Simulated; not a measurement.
Input and command of a calculation (plane waves; scalar-relativistic PAW potentials unless the input names others):

```yaml
crystal:
  lattice:
    - [3.978649221, 0.0, 0.0]
    - [-1.9893246105, 3.4456112981, 0.0]
    - [0.0, 0.0, 6.4903490271]
  atoms:
    - { symbol: Cd, position: [0.6666666667, 0.3333333333, 0.5007224142] }
    - { symbol: Cd, position: [0.3333333333, 0.6666666667, 0.0007224142] }
    - { symbol: S, position: [0.6666666667, 0.3333333333, 0.8762775858] }
    - { symbol: S, position: [0.3333333333, 0.6666666667, 0.3762775858] }
basis:
  ecutwfc: 420
kpoints:
  mp_grid: { grid: [9, 9, 4] }
hamiltonian:
  xc: pbe
scf:
  occupations: { method: gaussian, width: 0.02 }
  mixing: { algorithm: anderson, beta: 0.001, ndim: 1 }
  max_iter: 80
output:
  forces: true
  eigenvalues: true
  stress: true
```

```bash
dft run input.yaml --threads 1 --pin off --max-ram 2560MiB --backend cpu --events-out ev --progress --plain --runs-dir out
```

Abridged log:
```
Basis set: ecut = 420 eV, 1761 PW (Γ), exchange–correlation on 54×54×90 points (8 copies of the dense FFT grid, shifted against one another)
Bands: 32, of which v1, the nominal top of the filled ones, is band 26 counted from 1 (25 counted from 0)
Symmetry: 12 space group operations
k-points: 36 of 324 (time reversal used)
SCF iter   1: F=—  HF=-18315.169650 eV  |F-HF|=—  |Δ(HF+E_count)|=         —  Δρ=7.15e-4  dr2=3.36e-4  ethr=1.77e-3  ⟨swp⟩=6.3  Hψ=4773  notcnv=0
SCF iter   2: F=—  HF=-18315.171435 eV  |F-HF|=—  |Δ(HF+E_count)|=   1.79e-3  Δρ=5.15e-4  dr2=2.27e-4  ethr=6.46e-7  ⟨swp⟩=2.9  Hψ=2487  notcnv=0  defer=13
SCF iter   3: F=—  HF=-18315.171439 eV  |F-HF|=—  |Δ(HF+E_count)|=   3.52e-6  Δρ=5.15e-4  dr2=2.27e-4  ethr=4.37e-7  ⟨swp⟩=1.0  Hψ=1093  notcnv=0  defer=2
automatic band count: iteration 3 solves 31 bands in place of 32: the levels show a gap, and the empty bands left out lie too high to hold charge; the band table lists the bands solved (type scf.n_extra_bands for more)
SCF iter   4: F=—  HF=-18315.171433 eV  |F-HF|=—  |Δ(HF+E_count)|=   6.27e-6  Δρ=5.14e-4  dr2=2.27e-4  ethr=4.37e-7  ⟨swp⟩=1.0  Hψ=1093  notcnv=0  defer=2
SCF iter   5: F=—  HF=-18315.171425 eV  |F-HF|=—  |Δ(HF+E_count)|=   8.14e-6  Δρ=5.14e-4  dr2=2.26e-4  ethr=4.36e-7  ⟨swp⟩=1.0  Hψ=1093  notcnv=0  defer=2
SCF iter   6: F=—  HF=-18315.171416 eV  |F-HF|=—  |Δ(HF+E_count)|=   8.05e-6  Δρ=5.13e-4  dr2=2.26e-4  ethr=4.35e-7  ⟨swp⟩=1.0  Hψ=1093  notcnv=0  defer=2
SCF iter   7: F=—  HF=-18315.171412 eV  |F-HF|=—  |Δ(HF+E_count)|=   4.63e-6  Δρ=5.12e-4  dr2=2.25e-4  ethr=4.34e-7  ⟨swp⟩=1.0  Hψ=1093  notcnv=0  defer=2
SCF iter   8: F=—  HF=-18315.171412 eV  |F-HF|=—  |Δ(HF+E_count)|=   1.11e-7  Δρ=5.12e-4  dr2=2.24e-4  ethr=4.33e-7  ⟨swp⟩=1.0  Hψ=1093  notcnv=0  defer=2
   ...
SCF iter  28: F=—  HF=-18315.171402 eV  |F-HF|=—  |Δ(HF+E_count)|=   4.05e-5  Δρ=5.00e-4  dr2=2.13e-4  ethr=4.11e-7  ⟨swp⟩=1.0  Hψ=1093  notcnv=0  defer=2
SCF iter  29: F=—  HF=-18315.171397 eV  |F-HF|=—  |Δ(HF+E_count)|=   5.38e-6  Δρ=4.99e-4  dr2=2.13e-4  ethr=4.10e-7  ⟨swp⟩=1.0  Hψ=1093  notcnv=0  defer=2
SCF iter  30: F=—  HF=-18315.171391 eV  |F-HF|=—  |Δ(HF+E_count)|=   5.97e-6  Δρ=4.98e-4  dr2=2.12e-4  ethr=4.09e-7  ⟨swp⟩=1.0  Hψ=1093  notcnv=0  defer=2
SCF iter  31: F=—  HF=-18315.171383 eV  |F-HF|=—  |Δ(HF+E_count)|=   7.45e-6  Δρ=4.98e-4  dr2=2.11e-4  ethr=4.08e-7  ⟨swp⟩=5.2  Hψ=5071  notcnv=0
Mixer restart at iter 31: flushing history
automatic band count: iteration 31 solves 32 bands in place of 31: the mixing has stalled, and the SCF is to minimise its free energy, so it keeps every band
iteration 31: the SCF's residuals had fallen too slowly under its mixing. It goes on by minimising its free energy, and can end on another state than longer mixing would; under `scf.algorithm: density_mixing` no SCF does so, but by `scf.convergence.dm_fallback`
SCF iter  32: F=—  HF=-18315.171294 eV  |F-HF|=—  |Δ(HF+E_count)|=   8.92e-5  Δρ=3.71e-4  dr2=1.04e-4  ethr=4.07e-7  ⟨swp⟩=4.0  Hψ=8046  notcnv=0
SCF iter  33: F=—  HF=-18315.171258 eV  |F-HF|=—  |Δ(HF+E_count)|=   3.63e-5  Δρ=2.13e-5  dr2=3.18e-7  ethr=2.01e-7  ⟨swp⟩=3.0  Hψ=3523  notcnv=0
SCF iter  34: F=-18315.171258 eV  HF=-18315.171258 eV  |F-HF|=1.72e-9  |Δ(HF+E_count)|=   2.50e-8  Δρ=1.74e-6  dr2=2.40e-9  ethr=1.92e-10  ⟨swp⟩=3.0  Hψ=4412  notcnv=0
SCF iter  35: F=-18315.171258 eV  HF=-18315.171258 eV  |F-HF|=1.71e-9  |Δ(HF+E_count)|=  7.28e-12  Δρ=1.74e-6  dr2=2.40e-9  ethr=4.61e-12  ⟨swp⟩=1.8  Hψ=4098  notcnv=0
SCF 1 converged in 35 iterations: F = -18315.171258 eV  dr2 = 2.40e-9
SCF converged after 35 iterations
Free energy (F): -18315.171258 eV
Harris-Foulkes:  -18315.171258 eV  (|F-HF|=1.71e-9)
Internal energy: -18315.171258 eV  (E = F + TS)
E sigma→0 (E₀):  -18315.171258 eV
Fermi energy:    9.292053 eV
--- Forces (eV/Å), atoms counted from 1 ---
  atom   1  Cd     0.00000000     0.00000000     0.00035844
  atom   2  Cd     0.00000000     0.00000000     0.00035844
  atom   3  S      0.00000000     0.00000000    -0.00033267
  atom   4  S      0.00000000     0.00000000    -0.00033267
--- Stress (GPa, compression-positive) ---
       11.977868       0.000000       0.000000
        0.000000      11.977868       0.000000
        0.000000       0.000000      12.042563
  P = ⅓ Tr σ = 11.9994 GPa (119.994 kbar)
```

One setting here is unusual or wrong in general: mixing far too weak (scf.mixing: not typed → {"algorithm": "anderson", "beta": 0.001, "ndim": 1}). For this cell it did little harm to the result: the run converged in 35 SCF iterations with an energy at zero smearing within 0.01 meV/atom of the reference's, pressure 12.00 GPa, largest force 0.000 eV/Å, gap on the mesh 1.46 eV. A reference run on usual settings, whose relaxation ended at this geometry, converged, and the end of its own relaxation has pressure 12.00 GPa, largest force 0.000 eV/Å, gap on the mesh 1.46 eV (its cell was held, or driven to that pressure on purpose).

It took 83 s on 1 thread of Arm Neoverse N1 (shared host), peak memory 0.52 GiB.